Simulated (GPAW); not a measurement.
# Bi (Im-3m) in GPAW: further runs

One crystal, Bi, is run at these levels: PBEsol; tasks: relaxation of cell and atoms.

Everything below comes from runs of GPAW 26.7.0. Logs are shortened: lines on timing, memory, paths and dates and some standing lists are left out, and cuts for length are marked. The log counts tension as positive stress, the text compression.

## (1) Starting point

It takes space group Im-3m (No. 229, cubic). Conventional cell: a = 3.963 Å, b = 3.963 Å, c = 3.963 Å, α = 90.00°, β = 90.00°, γ = 90.00°. Bi (site symmetry m-3m) is surrounded by 8 Bi at 3.43 Å.

This isn't the form of Bi at room conditions, which is rhombohedral.

## (2) Relaxation of cell and atoms, PBEsol, target pressure 20 GPa, at which the enthalpy is minimised

File run.py:

```python
from ase import Atoms
from ase.filters import FrechetCellFilter
from ase.io import write
from ase.optimize import BFGS
from ase.units import GPa
from gpaw import GPAW, PW, setup_paths

setup_paths.insert(0, '.')

atoms = Atoms(['Bi'],
              cell=[[-1.9814305318, 1.9814305318, 1.9814305318],
                    [1.9814305318, -1.9814305318, 1.9814305318],
                    [1.9814305318, 1.9814305318, -1.9814305318]],
              scaled_positions=[[0.0, 0.0, 0.0]],
              pbc=True)

calc = GPAW(mode=PW(600),
            xc='PBEsol',
            kpts={'size': (9, 9, 9), 'gamma': True},
            occupations={'name': 'fermi-dirac', 'width': 0.05},
            nbands=15,
            convergence={'density': 1e-05, 'forces': 0.0001},
            maxiter=150,
            txt='gpaw.txt')
atoms.calc = calc
opt = BFGS(FrechetCellFilter(atoms, scalar_pressure=20 * GPa), trajectory='relax.traj', logfile='-')
done = opt.run(fmax=0.02, steps=60)
calc.write('gs.gpw')
write('result.traj', atoms)
print('Converged:', done)
print('Cell:', atoms.cell.cellpar().round(4))
print('Volume:', round(atoms.get_volume(), 4))
print(atoms.get_scaled_positions().round(5))
```

Potentials or basis: PAW data sets generated in the run's folder for this functional, pw.

Launch:

```sh
> gpaw-setup -f PBEsol Bi
> OMP_NUM_THREADS=1 python run.py
```

gpaw.txt:

```text
__  _  _
 | _ |_)|_||  |
 |__||  | ||/\| - 26.7.0

Input parameters:
  mode=PW(ecut=600.0),
  convergence={'density': 1e-05, 'forces': 0.0001},
  kpts=MonkhorstPack(size=(9, 9, 9), gamma=True),
  maxiter=150,
  nbands=15,
  occupations=Occupations(name='fermi-dirac', width=0.05),
  xc=XC(name='PBEsol')

Diagonalizing LCAO Hamiltonian
Converting LCAO to pw mode

       Bi

Atoms  # Å, Bohr magnetons
|   | symbol |        x |        y |        z |    initial magnetic moments |
|---|--------|----------|----------|----------|-----------------------------|
| 0 |     Bi | 0.000000 | 0.000000 | 0.000000 | ( 0.0000,  0.0000,  0.0000) |

Unit cell  # Å
| periodic |         x |         y |         z |  lengths |     angles |
|----------|-----------|-----------|-----------|----------|------------|
|      yes | -1.981431 |  1.981431 |  1.981431 | 3.431938 | 109.471221 |
|      yes |  1.981431 | -1.981431 |  1.981431 | 3.431938 | 109.471221 |
|      yes |  1.981431 |  1.981431 | -1.981431 | 3.431938 | 109.471221 |

Number of symmetries: 48
Symmetry operations  # r_c * U_cc + t_c -> r_c
|    | kind |            matrix            |
|----|------|------------------------------|
|  0 |  σ   |  1, 1, 1,  0, 0,-1,  0,-1, 0 |
|  1 |  C4  |  1, 1, 1,  0, 0,-1, -1, 0, 0 |
|  2 |  C2  |  1, 1, 1,  0,-1, 0,  0, 0,-1 |
|  3 |  S6  |  1, 1, 1,  0,-1, 0, -1, 0, 0 |
|  4 |  S6  |  1, 1, 1, -1, 0, 0,  0, 0,-1 |
|  5 |  C4  |  1, 1, 1, -1, 0, 0,  0,-1, 0 |
|  6 |  E   |  1, 0, 0,  0, 1, 0,  0, 0, 1 |
|  7 |  σ   |  1, 0, 0,  0, 1, 0, -1,-1,-1 |
|  8 |  σ   |  1, 0, 0,  0, 0, 1,  0, 1, 0 |
|  9 |  C3  |  1, 0, 0,  0, 0, 1, -1,-1,-1 |
| 10 |  C3  |  1, 0, 0, -1,-1,-1,  0, 1, 0 |
| 11 |  σ   |  1, 0, 0, -1,-1,-1,  0, 0, 1 |
| 12 |  σ   |  0, 1, 0,  1, 0, 0,  0, 0, 1 |
| 13 |  C2  |  0, 1, 0,  1, 0, 0, -1,-1,-1 |
| 14 |  C3  |  0, 1, 0,  0, 0, 1,  1, 0, 0 |
| 15 |  S4  |  0, 1, 0,  0, 0, 1, -1,-1,-1 |
| 16 |  S4  |  0, 1, 0, -1,-1,-1,  1, 0, 0 |
[... 191 lines left out ...]
No gap
No difference between direct/indirect transitions

Stress tensor  # eV/Ang^3
|         x |         y |         z |
|-----------|-----------|-----------|
|  0.013000 | -0.000000 | -0.000000 |
| -0.000000 |  0.013000 | -0.000000 |
| -0.000000 | -0.000000 |  0.013000 |

Forces  # eV/Ang
|        x |        y |        z |
|----------|----------|----------|
| -0.00000 | -0.00000 | -0.00000 |  # Bi   0

Interpolating wave functions to new cell

       Bi

Atoms  # Å, Bohr magnetons
|   | symbol |         x |         y |         z |    initial magnetic moments |
|---|--------|-----------|-----------|-----------|-----------------------------|
| 0 |     Bi | -0.000000 | -0.000000 | -0.000000 | ( 0.0000,  0.0000,  0.0000) |

Unit cell  # Å
| periodic |         x |         y |         z |  lengths |     angles |
|----------|-----------|-----------|-----------|----------|------------|
|      yes | -1.863674 |  1.863674 |  1.863674 | 3.227979 | 109.471221 |
|      yes |  1.863674 | -1.863674 |  1.863674 | 3.227979 | 109.471221 |
|      yes |  1.863674 |  1.863674 | -1.863674 | 3.227979 | 109.471221 |

Number of symmetries: 48
Symmetry operations  # r_c * U_cc + t_c -> r_c
|    | kind |            matrix            |
|----|------|------------------------------|
|  0 |  σ   |  1, 1, 1,  0, 0,-1,  0,-1, 0 |
|  1 |  C4  |  1, 1, 1,  0, 0,-1, -1, 0, 0 |
|  2 |  C2  |  1, 1, 1,  0,-1, 0,  0, 0,-1 |
|  3 |  S6  |  1, 1, 1,  0,-1, 0, -1, 0, 0 |
|  4 |  S6  |  1, 1, 1, -1, 0, 0,  0, 0,-1 |
|  5 |  C4  |  1, 1, 1, -1, 0, 0,  0,-1, 0 |
|  6 |  E   |  1, 0, 0,  0, 1, 0,  0, 0, 1 |
|  7 |  σ   |  1, 0, 0,  0, 1, 0, -1,-1,-1 |
|  8 |  σ   |  1, 0, 0,  0, 0, 1,  0, 1, 0 |
|  9 |  C3  |  1, 0, 0,  0, 0, 1, -1,-1,-1 |
| 10 |  C3  |  1, 0, 0, -1,-1,-1,  0, 1, 0 |
| 11 |  σ   |  1, 0, 0, -1,-1,-1,  0, 0, 1 |
| 12 |  σ   |  0, 1, 0,  1, 0, 0,  0, 0, 1 |
| 13 |  C2  |  0, 1, 0,  1, 0, 0, -1,-1,-1 |
| 14 |  C3  |  0, 1, 0,  0, 0, 1,  1, 0, 0 |
| 15 |  S4  |  0, 1, 0,  0, 0, 1, -1,-1,-1 |
| 16 |  S4  |  0, 1, 0, -1,-1,-1,  1, 0, 0 |
[... 193 lines left out ...]
No gap
No difference between direct/indirect transitions

Stress tensor  # eV/Ang^3
|         x |         y |         z |
|-----------|-----------|-----------|
| -0.074400 | -0.000000 |  0.000000 |
| -0.000000 | -0.074400 |  0.000000 |
|  0.000000 |  0.000000 | -0.074400 |

Forces  # eV/Ang
|        x |        y |        z |
|----------|----------|----------|
| -0.00000 | -0.00000 | -0.00000 |  # Bi   0

Interpolating wave functions to new cell

       Bi

Atoms  # Å, Bohr magnetons
|   | symbol |         x |        y |        z |    initial magnetic moments |
|---|--------|-----------|----------|----------|-----------------------------|
| 0 |     Bi | -0.000000 | 0.000000 | 0.000000 | ( 0.0000,  0.0000,  0.0000) |

Unit cell  # Å
| periodic |         x |         y |         z |  lengths |     angles |
|----------|-----------|-----------|-----------|----------|------------|
|      yes | -1.814357 |  1.814357 |  1.814357 | 3.142558 | 109.471221 |
|      yes |  1.814357 | -1.814357 |  1.814357 | 3.142558 | 109.471221 |
|      yes |  1.814357 |  1.814357 | -1.814357 | 3.142558 | 109.471221 |

Number of symmetries: 48
Symmetry operations  # r_c * U_cc + t_c -> r_c
|    | kind |            matrix            |
|----|------|------------------------------|
|  0 |  σ   |  1, 1, 1,  0, 0,-1,  0,-1, 0 |
|  1 |  C4  |  1, 1, 1,  0, 0,-1, -1, 0, 0 |
|  2 |  C2  |  1, 1, 1,  0,-1, 0,  0, 0,-1 |
|  3 |  S6  |  1, 1, 1,  0,-1, 0, -1, 0, 0 |
|  4 |  S6  |  1, 1, 1, -1, 0, 0,  0, 0,-1 |
|  5 |  C4  |  1, 1, 1, -1, 0, 0,  0,-1, 0 |
|  6 |  E   |  1, 0, 0,  0, 1, 0,  0, 0, 1 |
|  7 |  σ   |  1, 0, 0,  0, 1, 0, -1,-1,-1 |
|  8 |  σ   |  1, 0, 0,  0, 0, 1,  0, 1, 0 |
|  9 |  C3  |  1, 0, 0,  0, 0, 1, -1,-1,-1 |
| 10 |  C3  |  1, 0, 0, -1,-1,-1,  0, 1, 0 |
| 11 |  σ   |  1, 0, 0, -1,-1,-1,  0, 0, 1 |
| 12 |  σ   |  0, 1, 0,  1, 0, 0,  0, 0, 1 |
| 13 |  C2  |  0, 1, 0,  1, 0, 0, -1,-1,-1 |
| 14 |  C3  |  0, 1, 0,  0, 0, 1,  1, 0, 0 |
| 15 |  S4  |  0, 1, 0,  0, 0, 1, -1,-1,-1 |
| 16 |  S4  |  0, 1, 0, -1,-1,-1,  1, 0, 0 |
[... 192 lines left out ...]
No gap
No difference between direct/indirect transitions

Stress tensor  # eV/Ang^3
|         x |         y |         z |
|-----------|-----------|-----------|
| -0.141646 | -0.000000 | -0.000000 |
| -0.000000 | -0.141646 |  0.000000 |
| -0.000000 |  0.000000 | -0.141646 |

Forces  # eV/Ang
|        x |       y |       z |
|----------|---------|---------|
| -0.00000 | 0.00000 | 0.00000 |  # Bi   0

Interpolating wave functions to new cell

       Bi

Atoms  # Å, Bohr magnetons
|   | symbol |         x |         y |        z |    initial magnetic moments |
|---|--------|-----------|-----------|----------|-----------------------------|
| 0 |     Bi | -0.000000 | -0.000000 | 0.000000 | ( 0.0000,  0.0000,  0.0000) |

Unit cell  # Å
| periodic |         x |         y |         z |  lengths |     angles |
|----------|-----------|-----------|-----------|----------|------------|
|      yes | -1.825842 |  1.825842 |  1.825842 | 3.162450 | 109.471221 |
|      yes |  1.825842 | -1.825842 |  1.825842 | 3.162450 | 109.471221 |
|      yes |  1.825842 |  1.825842 | -1.825842 | 3.162450 | 109.471221 |

Number of symmetries: 48
Symmetry operations  # r_c * U_cc + t_c -> r_c
|    | kind |            matrix            |
|----|------|------------------------------|
|  0 |  σ   |  1, 1, 1,  0, 0,-1,  0,-1, 0 |
|  1 |  C4  |  1, 1, 1,  0, 0,-1, -1, 0, 0 |
|  2 |  C2  |  1, 1, 1,  0,-1, 0,  0, 0,-1 |
|  3 |  S6  |  1, 1, 1,  0,-1, 0, -1, 0, 0 |
|  4 |  S6  |  1, 1, 1, -1, 0, 0,  0, 0,-1 |
|  5 |  C4  |  1, 1, 1, -1, 0, 0,  0,-1, 0 |
|  6 |  E   |  1, 0, 0,  0, 1, 0,  0, 0, 1 |
|  7 |  σ   |  1, 0, 0,  0, 1, 0, -1,-1,-1 |
|  8 |  σ   |  1, 0, 0,  0, 0, 1,  0, 1, 0 |
|  9 |  C3  |  1, 0, 0,  0, 0, 1, -1,-1,-1 |
| 10 |  C3  |  1, 0, 0, -1,-1,-1,  0, 1, 0 |
| 11 |  σ   |  1, 0, 0, -1,-1,-1,  0, 0, 1 |
| 12 |  σ   |  0, 1, 0,  1, 0, 0,  0, 0, 1 |
| 13 |  C2  |  0, 1, 0,  1, 0, 0, -1,-1,-1 |
| 14 |  C3  |  0, 1, 0,  0, 0, 1,  1, 0, 0 |
| 15 |  S4  |  0, 1, 0,  0, 0, 1, -1,-1,-1 |
| 16 |  S4  |  0, 1, 0, -1,-1,-1,  1, 0, 0 |
[... 133 lines left out ...]
convergence criteria:
- Maximum integral of absolute [dens]ity change: 1e-05 electrons / valence electron
- Maximum change in the atomic [forces] across last 2 cycles: 0.0001 eV/Ang OR
Maximum error relative to the maximum force is below inf
- Maximum [total energy] change in last 3 cyles: 0.0005 eV / valence electron
- Maximum integral of absolute [eigenst]ate change: 4e-08 eV^2 / valence electron
maximum number of iterations: 150

SCF iterations
|iter     | |      energy | eigst |  dens |force |
|---------|-|-------------|-------|-------|------|
|iter:   1| |   -4.755271 | -2.08 |       |      |
|iter:   2| |   -4.753879 | -4.61 | -2.10 |      |
|iter:   3| |   -4.745911 | -4.18 | -2.14 |      |
|iter:   4| |   -4.745780 | -4.97 | -2.84 |      |
|iter:   5| |   -4.745848c| -4.71 | -3.27 |      |
|iter:   6| |   -4.745841c| -6.80 | -4.08 |      |
|iter:   7| |   -4.745841c| -7.65c| -4.49 |      |
|iter:   8| |   -4.745841c| -8.01c| -5.47c|      |
|iter:   9| |   -4.745841c| -8.04c| -5.83c|-25.00c|

Converged in 9 steps
Energy contributions relative to reference atoms: (reference = -584693.896228)

Energy contributions:
  Kinetic:          29.074262
  Coulomb:         -24.903602
  Zero:             -1.494234
  External:          0.000000
  Xc:               -7.421477
  Entropy:          -0.001579
  Spinorbit:         0.000000
  ----------------------------
  Free energy:      -4.746631
  Extrapolated:     -4.745841

dipole moment: (-7.123090, -7.123090, -7.123090)  # |e|*Ang
[... 21 lines left out ...]
No gap
No difference between direct/indirect transitions

Stress tensor  # eV/Ang^3
|         x |         y |         z |
|-----------|-----------|-----------|
| -0.123515 |  0.000000 |  0.000000 |
|  0.000000 | -0.123515 |  0.000000 |
|  0.000000 |  0.000000 | -0.123515 |

Forces  # eV/Ang
|        x |       y |        z |
|----------|---------|----------|
| -0.00000 | 0.00000 | -0.00000 |  # Bi   0

Interpolating wave functions to new cell

       Bi

Atoms  # Å, Bohr magnetons
|   | symbol |         x |        y |        z |    initial magnetic moments |
|---|--------|-----------|----------|----------|-----------------------------|
| 0 |     Bi | -0.000000 | 0.000000 | 0.000000 | ( 0.0000,  0.0000,  0.0000) |

Unit cell  # Å
| periodic |         x |         y |         z |  lengths |     angles |
|----------|-----------|-----------|-----------|----------|------------|
|      yes | -1.824991 |  1.824991 |  1.824991 | 3.160978 | 109.471221 |
|      yes |  1.824991 | -1.824991 |  1.824991 | 3.160978 | 109.471221 |
|      yes |  1.824991 |  1.824991 | -1.824991 | 3.160978 | 109.471221 |

Number of symmetries: 48
Symmetry operations  # r_c * U_cc + t_c -> r_c
|    | kind |            matrix            |
|----|------|------------------------------|
|  0 |  σ   |  1, 1, 1,  0, 0,-1,  0,-1, 0 |
|  1 |  C4  |  1, 1, 1,  0, 0,-1, -1, 0, 0 |
|  2 |  C2  |  1, 1, 1,  0,-1, 0,  0, 0,-1 |
|  3 |  S6  |  1, 1, 1,  0,-1, 0, -1, 0, 0 |
|  4 |  S6  |  1, 1, 1, -1, 0, 0,  0, 0,-1 |
|  5 |  C4  |  1, 1, 1, -1, 0, 0,  0,-1, 0 |
|  6 |  E   |  1, 0, 0,  0, 1, 0,  0, 0, 1 |
|  7 |  σ   |  1, 0, 0,  0, 1, 0, -1,-1,-1 |
|  8 |  σ   |  1, 0, 0,  0, 0, 1,  0, 1, 0 |
|  9 |  C3  |  1, 0, 0,  0, 0, 1, -1,-1,-1 |
| 10 |  C3  |  1, 0, 0, -1,-1,-1,  0, 1, 0 |
| 11 |  σ   |  1, 0, 0, -1,-1,-1,  0, 0, 1 |
| 12 |  σ   |  0, 1, 0,  1, 0, 0,  0, 0, 1 |
| 13 |  C2  |  0, 1, 0,  1, 0, 0, -1,-1,-1 |
| 14 |  C3  |  0, 1, 0,  0, 0, 1,  1, 0, 0 |
| 15 |  S4  |  0, 1, 0,  0, 0, 1, -1,-1,-1 |
| 16 |  S4  |  0, 1, 0, -1,-1,-1,  1, 0, 0 |
[... 189 lines left out ...]
No gap
No difference between direct/indirect transitions

Stress tensor  # eV/Ang^3
|         x |         y |         z |
|-----------|-----------|-----------|
| -0.124805 | -0.000000 | -0.000000 |
| -0.000000 | -0.124805 |  0.000000 |
| -0.000000 |  0.000000 | -0.124805 |

Forces  # eV/Ang
|       x |       y |       z |
|---------|---------|---------|
| 0.00000 | 0.00000 | 0.00000 |  # Bi   0

# Writing to gs.gpw (mode='')
```

Run time: 47 s. Hardware: 1 thread of Arm Neoverse V1, shared host; peak memory 0.18 GiB.

Results:

```yaml
Free_energy: -4.7424 eV
Relaxed_volume: 24.31 Å³/atom
Relaxed_cell: a = 3.161 Å, b = 3.161 Å, c = 3.161 Å, α = 109.47°, β = 109.47°, γ = 109.47°
Space_group_after_relaxing_to_0.05_Å: Im-3m (No. 229)
Energy_change_on_relaxing_the_enthalpy_is_what_falls: +278.4 meV/atom
Ionic_steps: 5
Pressure_after_relaxing: 20.0 GPa
Band_gap_on_the_k_mesh: none (metal or under the smearing width)
```

The path:
| step | energy change (eV) | largest force (eV/Å) | pressure (GPa) | volume (Å³) |
| --- | --- | --- | --- | --- |
| 1 | 0.0000 | 0.0000 | -2.08 | 31.12 |
| 2 | 0.1237 | 0.0000 | 11.92 | 25.89 |
| 3 | 0.3347 | 0.0000 | 22.69 | 23.89 |
| 4 | 0.2742 | 0.0000 | 19.79 | 24.35 |
| 5 | 0.2784 | 0.0000 | 20.00 | 24.31 |

Final structure:
```
CELL_PARAMETERS angstrom
-1.82499 1.82499 1.82499
1.82499 -1.82499 1.82499
1.82499 1.82499 -1.82499
ATOMIC_POSITIONS crystal
Bi 0.00000 0.00000 0.00000
```

Levels at points of the mesh, in eV from the Fermi level:
```
           k point  band 4  band 5  band 6  band 7  band 8  band 9  band 10  band 11
(0.00, 0.00, 0.00)  -23.40  -23.40  -15.69    6.93    6.93    6.93    10.33    10.33
```

Caveat: the real-space grid changes only in steps as the cell moves; the volume moved by over 15 % at a fixed basis, so the end points are rough; spin-orbit coupling is left out, which moves the levels of the heavy elements.

(Continued in part 2 of 2.)
